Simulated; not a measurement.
The system is CuO.

```
Cu O
1.0
     2.87950    0.00000    0.00000
     0.03907    2.87928    0.00000
     0.01750    0.01724    5.17634
Cu O
2 2
Cartesian
  0.0195 1.4396 0.0000
  1.4485 0.0086 2.5882
  2.8881 0.0177 3.8817
  0.0479 2.8788 1.2947
```

The cell comes from a database or a generator and needn't be the stable form of this composition.

Base run:

| Property | Result |
| --- | --- |
| Program | unnamed code |
| Functional | PBEsol |
| Potentials or basis | all-electron LAPW, scalar-relativistic |
| Cutoff | 413 eV |
| Density cutoff | 1653 eV |
| Basis error allowed | 0.002 eV/atom |
| k mesh | 9 × 9 × 5 |
| Occupations | fermi-dirac, width 0.05 eV |
| Spin | no spin polarisation |

Its results: pressure -2.0 GPa; largest force 0.013 eV/Å.

Q: The run is repeated on the same cell with these changes: functional from PBEsol to LDA. What comes out?

A: Pressure -8.3 GPa; largest force 0.015 eV/Å.

LDA binds more tightly than PBEsol, so the same cell stands under less pressure.

Caveats: the run has no spin polarisation.

Not every run made on this cell is shown here.

Wall-clock times with 4 atoms in the input: LDA band structure, 77 s; PBEsol band structure, 78 s. They ran on 2 threads of Arm Neoverse V1. The times give a sense of scale, and aren't a controlled comparison. The hosts were shared, and the program was a development build.
